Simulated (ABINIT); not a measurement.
The system is CuAu3.

```
Au Cu
1.0
     3.98000    0.00000    0.00000
     0.00000    3.98000    0.00000
     0.00000    0.00000    3.98000
Au Cu
3 1
Direct
  0.50000 0.50000 0.00000
  0.50000 0.00000 0.50000
  0.00000 0.50000 0.50000
  0.00000 0.00000 0.00000
```

```yaml
Program: ABINIT 10.8.3 (patched build)
Task: single point
Functional: PBE
Potentials_or_basis: JTH PAW PBE v2.0
Cutoff: 707 eV
k_mesh: 7 × 7 × 7
Occupations: fermi-dirac, width 0.05 eV
Spin: no spin polarisation
```

On this cell: pressure 8.0 GPa; largest force zero by symmetry; band gap on the k mesh none (metal or under the smearing width).

The same run follows on a disturbed copy (atoms moved at random, drawn with an rms of 0.05 Å):

```
CELL_PARAMETERS angstrom
3.98000 0.00000 0.00000
0.00000 3.98000 0.00000
0.00000 0.00000 3.98000
ATOMIC_POSITIONS crystal
Au 0.52201 0.49983 0.99671
Au 0.49135 0.99340 0.49211
Au 0.00488 0.49655 0.48390
Cu 0.00104 0.00460 0.00834
```

Task: What does the disturbed cell give?

Result: The energy (extrapolated to zero smearing) moves by +13.0 meV/atom; pressure 8.7 GPa; largest force 0.693 eV/Å; band gap on the k mesh none (metal or under the smearing width).

Forces on the atoms (eV/Å):
```
Au  -0.477 -0.099 -0.493
Au   0.275  0.217  0.315
Au   0.113 -0.020  0.524
Cu   0.089 -0.099 -0.346
```

Stress tensor (GPa, compression positive):
```
 8.70 -0.12  0.48
-0.12  8.69  0.14
 0.48  0.14  8.68
```

Of two timed runs behind this (PBE single point; inputs of 4 atoms), the shorter took 83 s of wall time and the longer 15 min, on one thread of Intel Xeon 6975P-C (Granite Rapids). Launch command: `abinit run.abi > log 2>&1`. The hosts were shared with other jobs.
